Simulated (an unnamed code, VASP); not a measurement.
This is a calculation of Cu for VASP 6.6.1.

INCAR

```
  ALGO = Fast
  EDIFF = 1E-7
  ENCUT = 520
  GGA = PS
  ISIF = 2
  ISMEAR = -1
  LASPH = T
  LCHARG = F
  LREAL = F
  LWAVE = F
  NBANDS = 30
  NELM = 100
  PREC = Accurate
  SIGMA = 0.05
```

The input KPOINTS:

```
k-points
0
Gamma
  12 12 4
```

The input POSCAR:

```
Cu
1.0
    2.4965603200      0.0000000000      0.0000000000
   -1.2482801600      2.1620846592      0.0000000000
    0.0000000000      0.0000000000      8.1501552425
Cu
4
Direct
    0.6666666667      0.3333333333      0.7500000000
    0.0000000000      0.0000000000      0.5000000000
    0.3333333333      0.6666666667      0.2500000000
    0.0000000000      0.0000000000      0.0000000000
```

Potentials or basis: VASP PAW PBE potentials, release 64 (Cu).

Run with:

```bash
$ cat potpaw_PBE.64/Cu/POTCAR > POTCAR
$ mpirun -np 1 vasp_std > vasp.out
```

Question: Set up the same calculation for the unnamed code. Potentials there: unnamed-code PAW.

Answer: As run (the cutoff follows the program's own potentials):

Contents of input.yaml:

```yaml
crystal:
  lattice:
    - [2.49656032, 0.0, 0.0]
    - [-1.24828016, 2.1620846592, 0.0]
    - [0.0, 0.0, 8.1501552425]
  atoms:
    - { symbol: Cu, position: [0.6666666667, 0.3333333333, 0.75] }
    - { symbol: Cu, position: [0.0, 0.0, 0.5] }
    - { symbol: Cu, position: [0.3333333333, 0.6666666667, 0.25] }
    - { symbol: Cu, position: [0.0, 0.0, 0.0] }
hamiltonian:
  xc: pbesol
  pseudopotentials: { kind: paw }
kpoints:
  mp_grid: { grid: [12, 12, 4] }
scf:
  occupations: { method: fermi_dirac, width: 0.05 }
output:
  forces: true
  stress: true
  eigenvalues: true
```

Potentials or basis: unnamed-code PAW.

The run is started by

```bash
$ dft run input.yaml --threads 1 --pin off --max-ram 3584MiB --backend cpu --events-out ev --progress --plain --runs-dir out
```

Both were run:

|  | VASP | unnamed code | unnamed code less VASP |
| --- | --- | --- | --- |
| gap on the k mesh at the Fermi level (eV) | none | none | - |
| pressure (GPa) | 6.0 | 5.3 | -0.74 |
| largest component of the traceless stress (GPa) | 0.35 | 0.33 | -0.024 |

A gap of «none» marks a metal or a gap that the smearing closes. The functional is the same, so the differences come from potentials, cutoffs and numerics. The two sets of potentials don't hold the same shells in valence.

Caveats: the PAW data sets were made with another functional, which shifts forces and pressure a little (VASP); the PAW data sets come from PBE, with cores solved anew for the run's functional, which leaves a small shift of forces and pressure (unnamed code).

How long it took:

- unnamed code: 3.6 s of wall time on 1 thread of an Intel Xeon at 2.3 GHz, started by `dft run input.yaml --threads 1 --pin off --max-ram 3584MiB --backend cpu --events-out ev --progress --plain --runs-dir out`.

Each time is that of a single run on a host shared with other jobs, which can slow it. A run may also have computed things that aren't shown. The unnamed code was a development build.
